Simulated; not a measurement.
**Two runs on Ni$_{2}$H**

The geometry is COD entry 1530161, unchecked; take it as a test cell. The listed cell was then made from it by scaling, straining or moving an atom.

First run: DFT, LDA, PAW with the program's default frozen-core files, scalar-relativistic.

Command: `dft run input.yaml --threads 1 --pin off --max-ram 6144MiB --backend cpu --events-out ev --progress --plain --runs-dir out` The run took 93 s on 1 thread of AMD EPYC 9R14 (Zen 4), on a shared host.

```yaml
crystal:
  lattice:
    - [2.643, 0.0, 0.0]
    - [-1.3215, 2.2889051422, 0.0]
    - [0.0, 0.0, 4.308]
  atoms:
    - { symbol: Ni, position: [0.3530850233, 0.6982440967, 0.25791992], spin: 1.5 }
    - { symbol: Ni, position: [0.6340733367, 0.3138638133, 0.77489899], spin: 1.5 }
    - { symbol: H, position: [0.00069503, -0.00685721, -0.004048] }
magnetization:
  spin_polarized: true
kpoints:
  mp_grid: { grid: [10, 10, 5] }
scf:
  occupations: { method: fermi_dirac, width: 0.05 }
hamiltonian:
  xc: lda
  pseudopotentials: { kind: paw }
output:
  forces: true
  stress: true
  efg: { contact_densities: true }
relax:
  f_tol: 0.01
  max_steps: 80
```

Result: converged; relaxed volume 8.687 Å³/atom; moment 0.45 μB; 50 SCF iterations in all.

The input is then changed:

```diff
@@ -11,5 +11,5 @@
   spin_polarized: true
 kpoints:
-  mp_grid: { grid: [10, 10, 5] }
+  mp_grid: { grid: [15, 15, 8] }
 scf:
   occupations: { method: fermi_dirac, width: 0.05 }
@@ -22,5 +22,7 @@
   efg: { contact_densities: true }
 relax:
-  f_tol: 0.01
+  f_tol: 0.02
   max_steps: 80
+  max_displacement: 0.1
+accuracy: medium
```

Problem. What does the second run give?

Solution. It converged; energy at zero smearing +0.2 meV/atom from the first run; relaxed volume 8.687 Å³/atom; moment 0.35 μB; 51 SCF iterations in all.

The results part of its log:

```
SCF converged after 14 iterations
Magnetization: 0.3492 μB (18.6746 up, 18.3254 down)
Absolute magnetization: 0.3899 μB (∫|ρ↑−ρ↓|, with the PAW one-centre terms)
Spin contamination: 0.0009 ħ² per cell (⟨S²⟩ above its minimum at these occupations)
Per-site moments (μB) at R_I (Å): [(0.17912584673437057, 0.7770215640846383), (0.1760380315043266, 0.7760848874416785), (-0.0039565560275189446, 0.7760848874416785)]
Free energy (F): -11562.211031 eV
Harris-Foulkes:  -11562.211031 eV  (|F-HF|=9.31e-9)
Internal energy: -11562.174321 eV  (E = F + TS)
E sigma→0 (E₀):  -11562.192676 eV
Entropy (-TS):   -0.036711 eV (-12.237 meV/atom)
Fermi energy:    14.795532 eV
--- Per-component energies (eV) ---
  E_band       = -659.613572
  E_kinetic    = 577.919401
  E_local      = -7381.855318  (includes V_loc(G=0)·N_el)
  E_nonlocal   = 1285.089276
  E_hartree    = 3074.859270
  E_xc         = -176.175917
  E_vxc        = -228.126606  (∫ρ·V_xc dr)
  E_paw        = -3132.369190  (= ΣΔE_a)
  E_vpaw       = -1062.358816  (= ΣTr[D̂ρ^β])
  E_aug_tail   = -0.000390  (compensation charges beyond the density's cutoff)
  E_ewald      = -5810.509693
  E_core_change = 0.868241  (= ΣΔE_core)
  E_smearing   = -0.036711  (= −TS)
  E_closure    = -0.000000  (closes the sum)
  Σ components = -11562.211031   (vs F -11562.211031, Δ=0.00e0)
--- Forces (eV/Å), atoms counted from 1 ---
  atom   1  Ni     0.00038411     0.00028331    -0.00002438
  atom   2  Ni    -0.00014833    -0.00015298    -0.00125211
  atom   3  H     -0.00023616    -0.00013037     0.00128253
  max |Σ_I F_I| component: 6.04e-6 eV/Å
--- Stress (GPa, compression-positive) ---
      -28.276671       0.001532       0.000600
        0.001532     -28.279164       0.000498
        0.000599       0.000498     -26.454767
  P = ⅓ Tr σ = -27.6702 GPa (-276.702 kbar)
--- PAW observables at the nuclei: V_zz in 10²¹ V/m², potentials from the cell's mean, atoms counted from 1 ---
  atom   1  Ni V_zz =    -0.530015   η = 0.0017   by run symmetry: allowed
            electrostatic potential = -3572.818956 V   contact ρ = 129689.599877 e/Å³   contact ρ_s (e/Å³): all electrons -0.327686, valence +0.209118
  atom   2  Ni V_zz =    -0.516368   η = 0.0015   by run symmetry: allowed
            electrostatic potential = -3572.817071 V   contact ρ = 129689.603465 e/Å³   contact ρ_s (e/Å³): all electrons -0.322688, valence +0.205077
  atom   3  H  V_zz =    -0.007942   η = 0.0410   by run symmetry: allowed
            electrostatic potential = -46.681849 V   contact ρ = 2.312019 e/Å³   contact ρ_s (e/Å³): all electrons -0.008829, valence -0.008868
--- Relaxed structure (4 steps of the walk, 4 accepted, 0 SCFs on fresh bases) ---
  F+E_penalty+E_count = -11562.21103147 eV   max|allowed force component| = 1.281e-3 eV/Å
  atoms:
    - { symbol: Ni, position: [0.3291665380050097, 0.6683482199624201, 0.2657304249967449] }
    - { symbol: Ni, position: [0.6626469153999779, 0.3351092039967454, 0.7537628618915261] }
    - { symbol: H, position: [-0.003960063404987631, 0.0017932760408344503, 0.00927762311172907] }
```
